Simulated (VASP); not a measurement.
Crystal: LaRh3C.

```
La Rh C
1.0
     4.26694    0.00000    0.00000
     0.00000    4.26694    0.00000
     0.00000    0.00000    4.26694
La Rh C
1 3 1
Direct
  0.50000 0.50000 0.50000
  0.50000 0.00000 0.00000
  0.00000 0.50000 0.00000
  0.00000 0.00000 0.50000
  0.00000 0.00000 0.00000
```

The cell is a database's computed one.

| Quantity | Value |
| --- | --- |
| Program | VASP 6.6.1 |
| Task | relaxation of cell and atoms |
| Functional | r2SCAN |
| Potentials or basis | VASP PAW PBE potentials, release 64 (La, Rh_pv, C) |
| Cutoff | 600 eV |
| k mesh | 6 × 6 × 6 |
| Occupations | gaussian, width 0.03 eV |
| Spin | no spin polarisation |

At the start: pressure -4.1 GPa; volume 15.54 Å³/atom.

Question: How do energy, volume and symmetry change on relaxing?

Answer: Over 3 steps the energy falls by 4.5 meV/atom and the volume is 15.19 Å³/atom (-2.2 %); space group Pm-3m (No. 221, to 0.05 Å).

Step by step:
| step | energy change (eV) | largest force (eV/Å) | pressure (GPa) | volume (Å³) |
| --- | --- | --- | --- | --- |
| 1 | 0.0000 | 0.0000 | -4.06 | 77.69 |
| 2 | 0.0344 | 0.0000 | 7.20 | 73.34 |
| 3 | -0.0225 | 0.0000 | -0.04 | 75.97 |

Final structure:
```cif
data_structure
_symmetry_space_group_name_H-M 'P 1'
_symmetry_Int_Tables_number 1
_cell_length_a 4.2353
_cell_length_b 4.2353
_cell_length_c 4.2353
_cell_angle_alpha 90.000
_cell_angle_beta 90.000
_cell_angle_gamma 90.000
_cell_volume 75.97
loop_
_atom_site_label
_atom_site_type_symbol
_atom_site_fract_x
_atom_site_fract_y
_atom_site_fract_z
_atom_site_occupancy
La1 La 0.50000 0.50000 0.50000 1
Rh1 Rh 0.50000 0.00000 0.00000 1
Rh2 Rh 0.00000 0.50000 0.00000 1
Rh3 Rh 0.00000 0.00000 0.50000 1
C1 C 0.00000 0.00000 0.00000 1
```

Caveat: the PAW data sets were made with another functional, which shifts forces and pressure a little.

Run time: the r2SCAN cell relaxation behind this (5 atoms in its input) took 6.8 min of wall time on one MPI rank of Intel Xeon Platinum 8488C (Sapphire Rapids). Command: `mpirun -np 1 vasp_std > vasp.out`. The host was shared with other jobs, which can slow a run.
